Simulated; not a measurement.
The system is TiSb2.

```xyz
6
Lattice="-3.3300 3.3300 2.9090 3.3300 -3.3300 2.9090 3.3300 3.3300 -2.9090" Properties=species:S:1:pos:R:3 pbc="T T T"
Sb    1.0094    2.3206    2.9090
Sb    2.3206   -1.0094    2.9090
Sb    2.3206    1.0094    0.0000
Sb    1.0094    4.3394    0.0000
Ti    0.0000    0.0000    4.3635
Ti    0.0000    0.0000    1.4545
```

| Property | Result |
| --- | --- |
| Program | unnamed code |
| Task | single point |
| Functional | PBE |
| Potentials or basis | built-in PAW |
| Cutoff | 420 eV (not typed: the program's choice for these potentials) |
| k mesh | 6 × 6 × 6 |
| Occupations | fermi-dirac, width 0.05 eV |
| Spin | no spin polarisation |

On this cell: pressure 1.8 GPa; largest force 0.163 eV/Å; band gap on the k mesh none (metal or under the smearing width).

The same run follows on a disturbed copy (atoms moved at random, drawn with an rms of 0.05 Å):

```
CELL_PARAMETERS angstrom
-3.33000 3.33000 2.90900
3.33000 -3.33000 2.90900
3.33000 3.33000 -2.90900
ATOMIC_POSITIONS crystal
Sb 0.86063 0.66612 0.50130
Sb 0.34377 0.84075 0.18832
Sb 0.14573 0.34212 0.50308
Sb 0.64501 0.14555 0.79626
Ti 0.74738 0.74649 0.99400
Ti 0.24130 0.25382 0.00216
```

**Question.** What does the disturbed cell give?

**Answer.** The energy (extrapolated to zero smearing) moves by +5.9 meV/atom; pressure 1.9 GPa; largest force 0.563 eV/Å; band gap on the k mesh none (metal or under the smearing width).

Forces in eV/Å, atoms in the order of the input:
```
Sb  -0.007 -0.161 -0.300
Sb   0.183 -0.165  0.161
Sb  -0.120 -0.113  0.127
Sb   0.242  0.069 -0.063
Ti   0.053 -0.060 -0.028
Ti  -0.350  0.430  0.103
```

Stress tensor (GPa, compression positive):
```
 2.51 -0.01  0.10
-0.01  2.44  0.31
 0.10  0.31  0.90
```

Of two timed runs behind this (PBE single point; inputs of 6 atoms), the shorter took 7.4 s of wall time and the longer 25 s, on 2 threads of Intel Xeon at 2.7 GHz. Launch command: `dft run input.yaml --threads 2 --pin off --max-ram 5120MiB --backend cpu --events-out ev --progress --plain --runs-dir out`. The hosts were shared with other jobs. The program was a development build.
